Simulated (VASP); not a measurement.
A run of VASP 6.6.1:

Contents of INCAR:

```
SYSTEM = LuTe
ALGO = Normal ; EDIFF = 1E-6
ENCUT = 520 ; GGA = PE
ISIF = 2 ; ISMEAR = 0
LASPH = .TRUE. ; LCHARG = .TRUE.
LELF = .TRUE. ; LREAL = .FALSE.
LVHAR = .TRUE. ; LWAVE = .FALSE.
NBANDS = 14 ; NELM = 80
PREC = Accurate ; SIGMA = 0.02
```

File KPOINTS:

```
k-points
0
G
  8 8 8
  0 0 0
```

Contents of POSCAR:

```
LuTe
1.0
    0.0000000000      2.9805000000      2.9805000000
    2.9805000000      0.0000000000      2.9805000000
    2.9805000000      2.9805000000      0.0000000000
Lu Te
1 1
Cartesian
    0.0000000000      0.0000000000      0.0000000000
    2.9805000000      2.9805000000      2.9805000000
```

Potentials or basis: VASP PAW PBE potentials, release 64 (Lu_3, Te), 4f in core.

Run with:

```bash
$ cat potpaw_PBE.64/Lu_3/POTCAR potpaw_PBE.64/Te/POTCAR > POTCAR
$ mpirun -np 1 vasp_std > vasp.out
```

Hardware: 1 thread of Intel(R) Xeon(R) Platinum 8488C (Sapphire Rapids), on a shared host.

Problem. Estimate the wall time of this run.

Solution. It took 19 s on 1 thread of Intel(R) Xeon(R) Platinum 8488C (Sapphire Rapids) (shared host), peak memory 0.19 GiB. Counts: scf iterations 13, k points 29.
